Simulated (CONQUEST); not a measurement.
BaO:

```xyz
4
Lattice="3.8891 0.0000 0.0000 0.0000 3.8891 0.0000 0.0000 0.0000 5.5000" Properties=species:S:1:pos:R:3 pbc="T T T"
Ba    0.0000    0.0000    0.0000
Ba    1.9445    1.9445    2.7500
O     0.0000    0.0000    2.7500
O     1.9445    1.9445    0.0000
```

Program: CONQUEST 1.3. Alike in all runs: task single point; level PBE; no spin polarisation; cell as given; k mesh 7 × 7 × 5; smearing fermi-dirac 0.05 eV.

Order these runs on this cell by their pressure, lowest first.
A. potentials or basis PseudoDojo NC PBE, DZ, grid cutoff 150 Ha
B. potentials or basis PseudoDojo NC PBE, SZP, grid cutoff 150 Ha
C. potentials or basis PseudoDojo NC PBE, SZ, grid cutoff 150 Ha

A (3.4 GPa), B (6.0 GPa), C (21.7 GPa).

Caveats: the atomic basis is small; the basis of atomic orbitals isn't converged, which shifts pressures, moduli and gaps; the box holds several primitive cells, so bands are folded and the points are those of the box's own zone (some runs); the run breaks the cell's symmetry a little (some runs); so large a pressure means that the cell lies far from this level's equilibrium, or that cutoff or potentials fall short (some runs).

Run times: 3 timed runs behind this (PBE single point) took 24 to 99 s of wall time each, on one thread of Intel Xeon Platinum 8488C (Sapphire Rapids). Launch command: `OMP_NUM_THREADS=1 Conquest`. The hosts were shared with other jobs, which can slow a run.
